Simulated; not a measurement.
A plane-wave DFT run (scalar-relativistic PAW potentials unless the input names others): input and command.

```yaml
crystal:
  lattice:
    - [3.7476760699, 0.0, 0.0]
    - [-1.8738380349, 3.2455826817, 0.0]
    - [0.0, 0.0, 8.6465461843]
  atoms:
    - { symbol: Zn, position: [0.497342688, 0.497342688, 0.0] }
    - { symbol: Zn, position: [0.502657312, 0.0, 0.6666666667] }
    - { symbol: Zn, position: [0.0, 0.502657312, 0.3333333333] }
    - { symbol: S, position: [0.4993016868, 0.4993016868, 0.5] }
    - { symbol: S, position: [0.5006983132, 0.0, 0.1666666667] }
    - { symbol: S, position: [0.0, 0.5006983132, 0.8333333333] }
basis:
  ecutwfc: 420
kpoints:
  mp_grid: { grid: [12, 12, 4] }
hamiltonian:
  xc: pbe
  dispersion: d3bj
  hubbard: { sites: [{ species: S, l: f, u_eff: 4.0 }] }
scf:
  occupations: { method: gaussian, width: 0.02 }
  max_iter: 50
output:
  forces: true
  eigenvalues: true
  stress: true
```

```bash
dft run input.yaml --threads 1 --pin off --max-ram 2560MiB --backend cpu --events-out ev --progress --plain --runs-dir out
```

What is wrong with this input?

The program refuses it, because of a U on a shell that isn't there (hamiltonian.hubbard: not typed → {"sites": [{"species": "S", "l": "f", "u_eff": 4.0}]}). Without that key it is accepted.

Abridged log:
```
Error: inconsistent input (hamiltonian.hubbard.sites[].l, hamiltonian.hubbard.sites[].shell): the file of S doesn't list 4f, and it can't be added: PBE doesn't bind the shell 4f of the free atom, whose level lies at +1.13 eV. Type an atom or ion with it (hamiltonian.pseudopotentials.projection_atoms), take another file or name another shell
```